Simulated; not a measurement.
# ZrO$_{2}$: Li interstitial

The calculation used DFT PBE, scalar-relativistic, plane waves, PAW. (420 eV cutoff, 2×2×2 k-mesh, shifted by half a step, Gaussian smearing of 0.01 eV, collinear spin)

Host crystal, relaxed:

```xyz
6
Lattice="-2.0156 2.0156 5.3802 2.0156 -2.0156 5.3802 2.0156 2.0156 -5.3802" Properties=species:S:1:pos:R:3 pbc="T T T"
Zr    0.0000    0.0000    0.0000
Zr    0.0000    2.0156    2.6901
O     0.0000    0.0000    8.5956
O     0.0000    0.0000    2.1648
O     0.0000    2.0156    4.8549
O     0.0000    2.0156    0.5253
```

Supercell of 30 atoms, rows in host cell vectors: -1 1 1; 2 1 2; -1 0 -2. Atoms relax at the host's cell, keeping the symmetry that the supercell leaves at the site. The cell is small, so energies carry finite-size errors of tenths of an eV. The host's Kohn–Sham gap is 3.90 eV.

Defect: Li interstitial at (0.000, 0.643, 0.357) of the host cell, charge 0.

**Question.** Give the relaxed supercell.

**Answer.**
```
Zr O Li
1.0
     6.04680   -2.01560   -5.38020
     2.01560    6.04680    5.38020
    -2.01560   -6.04680    5.38020
Zr O Li
10 20 1
Direct
  0.80093 0.19568 0.59841
  0.99923 0.99461 0.99715
  0.40059 0.59495 0.79927
  0.60265 0.39615 0.19913
  0.20128 0.79687 0.39806
  0.70806 0.54824 0.65271
  0.89382 0.34281 0.04390
  0.30093 0.94571 0.84847
  0.50263 0.75020 0.24579
  0.09919 0.14129 0.45120
  0.00040 0.79865 0.79350
  0.20707 0.58475 0.20933
  0.60141 0.19137 0.00187
  0.80092 0.99368 0.39642
  0.39473 0.40039 0.58134
  0.80101 0.39773 0.80050
  0.02240 0.21231 0.20907
  0.39295 0.79214 0.99543
  0.57951 0.58489 0.39363
  0.20880 0.00058 0.60279
  0.70171 0.74563 0.85117
  0.90020 0.54759 0.24781
  0.30094 0.14851 0.05140
  0.49880 0.94752 0.44528
  0.10304 0.34465 0.65234
  0.70585 0.34873 0.44939
  0.89585 0.14159 0.84652
  0.30104 0.74302 0.64575
  0.50370 0.54646 0.04826
  0.09799 0.94261 0.24637
  0.30094 0.44497 0.34774
```
Around the defect: 4 O at 1.94 Å, 4 Zr at 2.90 Å. The run ended with a moment of 0.50 μB, which may not be the ground spin state.

This form isn't the usual stable structure of the compound.

Wall times, where recorded: PBE single point (30 atoms), 11 s on 4 threads of Arm Neoverse N1; PBE relaxation (31 atoms), 5.5 min on 4 threads (processor not recorded). Launch command: `dft run input.yaml --threads 4 --pin off --max-ram 6144MiB --backend cpu --events-out ev --progress --plain --runs-dir out`. Each time covers all that its run computed. Some machines were shared, and the program was a development build.
